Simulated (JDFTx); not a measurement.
## HfTe2 under changes of volume

One of the cells (32.358 Å³/atom); the others are scaled copies at fixed shape and fractional positions:

```
Hf Te
1.0
     3.99240    0.00000    0.00000
    -1.99620    3.45752    0.00000
     0.00000    0.00000    7.03236
Hf Te
1 2
Direct
  0.00000 0.00000 0.00000
  0.66667 0.33333 0.75270
  0.33333 0.66667 0.24730
```

The cell is a database's computed one.

* Program: JDFTx 1.7.0 (patched build)
* Functional: PBEsol
* Potentials or basis: PseudoDojo-SR-PBEsol-0.4.1-standard with smoothed tails
* Cutoff: 1088 eV
* Density cutoff: 8708 eV
* k mesh: 8 × 8 × 4
* Occupations: fermi-dirac, width 0.05 eV
* Spin: no spin polarisation

```csv
volume (Å³/atom),energy over the lowest point (meV/atom),pressure (GPa),largest force (eV/Å)
30.416,5.21,2.0,0.680
31.063,0.00,0.6,0.435
31.711,0.33,-0.7,0.208
32.358,5.69,-1.9,0.004
33.005,15.58,-3.0,0.201
33.652,?,?,?
34.299,47.14,-4.8,0.557
```

**Question.** What does the run at 33.652 Å³/atom give?

**Answer.** Energy over the lowest point 29.54 meV/atom; pressure -3.9 GPa; largest force 0.385 eV/Å.

Worked out: A Birch-Murnaghan fit of order 3 (a polynomial in V^(-2/3)) to the other rows has its minimum at 31.34 Å³/atom with B0 = V·E''(V) = 64 GPa and B' = 4.1 at fixed shape and positions, which overstates the stiffness. It gives 29.52 meV/atom at 33.652 Å³/atom, against the run's 29.54, and -dE/dV = -3.9 GPa, against -3.9.

Energies are extrapolated to zero smearing.

Caveats: this functional lacks dispersion, which binds the layers, so the pressure and a relaxed spacing across them are unreliable.

Cost: 7 timed runs behind this (PBEsol equation of state; inputs of 3 atoms) took 8.2 to 8.8 min of wall time each (median 8.6 min), on one thread of Arm Neoverse V1. Launch command: `jdftx -c 1 -i HfTe2.in -o HfTe2.out`. The hosts were shared with other jobs, which can slow a run.
